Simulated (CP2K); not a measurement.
Crystal: YCl.

```
Y Cl
1.0
     9.42729    0.00000    0.00000
     8.68054    3.67724    0.00000
     8.68054    1.76280    3.22717
Y Cl
2 2
Direct
  0.78317 0.78317 0.78317
  0.21683 0.21683 0.21683
  0.61170 0.61170 0.61170
  0.38830 0.38830 0.38830
```

Base run:

| Property | Result |
| --- | --- |
| Program | CP2K 2026.2 |
| Functional | SCAN |
| Potentials or basis | POTENTIAL_UZH Y GTH-SCAN-q11, Cl GTH-SCAN-q7; TZVP-MOLOPT-SCAN-GTH basis |
| Density cutoff | 9184 eV |
| k mesh | 8 × 8 × 8 |
| Occupations | fermi-dirac, width 0.05 eV |
| Spin | no spin polarisation |

Its results: band gap on the k mesh none (metal or under the smearing width); pressure 1.3 GPa; largest force 0.277 eV/Å.

**Question.** The run is repeated on the same cell with these changes: functional from SCAN to TASK; occupations from fermi-dirac, width 0.05 eV to fermi-dirac, width 0.1 eV. What comes out?

**Answer.** Band gap on the k mesh none (metal or under the smearing width); pressure 7.8 GPa; largest force 0.241 eV/Å.

Caveats: the basis of atomic orbitals isn't converged, which shifts pressures, moduli and gaps; the potentials were made for another functional, which shifts forces and pressure (some runs).

Wall-clock times with 4 atoms in the input: TASK band structure, 5.7 min; SCAN band structure, 7.7 min. They ran on 3 MPI ranks of Arm Neoverse V2. Launch command: `OMP_NUM_THREADS=1 mpirun -n 3 cp2k.psmp -i ycl_bands.inp -o ycl_bands.out`. Each time covers all that its run computed. The hosts were shared with other jobs.
